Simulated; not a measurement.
# TlF, one cell by several methods

```
Tl F
1.0
    -1.88550    1.88550    3.05750
     1.88550   -1.88550    3.05750
     1.88550    1.88550   -3.05750
Tl F
1 1
Direct
  0.00000 0.00000 0.00000
  0.50000 0.53182 0.03182
```

Atoms are numbered in the order listed.

Conventional cell: a = 3.771 Å, b = 6.115 Å, c = 3.771 Å, α = 90.00°, β = 90.00°, γ = 90.00°. Tl (atom 1) is surrounded by 4 F at 2.58 to 2.75 Å. Around F (atom 2) lie 4 Tl at 2.58 to 2.75 Å.

The cell comes from COD entry 1542071, which wasn't checked; take it as a given geometry. The listed cell was then made from it by scaling, straining or moving an atom.

Spin–orbit coupling is left out, though it moves levels of the heavy atoms by tenths of an eV or more.

All numbers are computed: DFT, PBE, PAW with the program's default frozen-core files, scalar-relativistic; DFT, PBE, all-electron LAPW, scalar-relativistic.

For PAW: a Γ-centred 9×9×11 k mesh, Fermi–Dirac smearing of 0.01 eV, cutoff 420 eV, no spin polarisation; this mesh doesn't keep the crystal's whole symmetry, which leaves small spurious terms. LAPW targets a basis error of 0.5 meV/atom. The runs share mesh, smearing and spin set-up. Plane-wave (PAW) pressures include the program's estimate of the Pulay term.

Stress and pressure are positive in compression.

The change that made this cell: atom 2 (F) moved by (0.1200, 0.0000, 0.0000) Å.

PAW results:

```csv
quantity,PAW
pressure (GPa),3.63
stress xx (GPa),5.43
stress yy (GPa),5.48
stress zz (GPa),-0.03
"force on Tl1, x (eV/Å)",0.119
"force on F2, x (eV/Å)",-0.119
band gap (eV),2.239
```

Q: What does all-electron LAPW give for the same quantities?

A: 
| quantity | LAPW |
| --- | --- |
| pressure (GPa) | 3.62 |
| stress xx (GPa) | 5.42 |
| stress yy (GPa) | 5.47 |
| stress zz (GPa) | -0.03 |
| force on Tl1, x (eV/Å) | 0.120 |
| force on F2, x (eV/Å) | -0.120 |
| band gap (eV) | 2.238 |

Of two timed runs behind this (inputs of 2 atoms), the shorter took 9.2 s of wall time and the longer 89 s, on one thread (processor not recorded). The program was a development build.
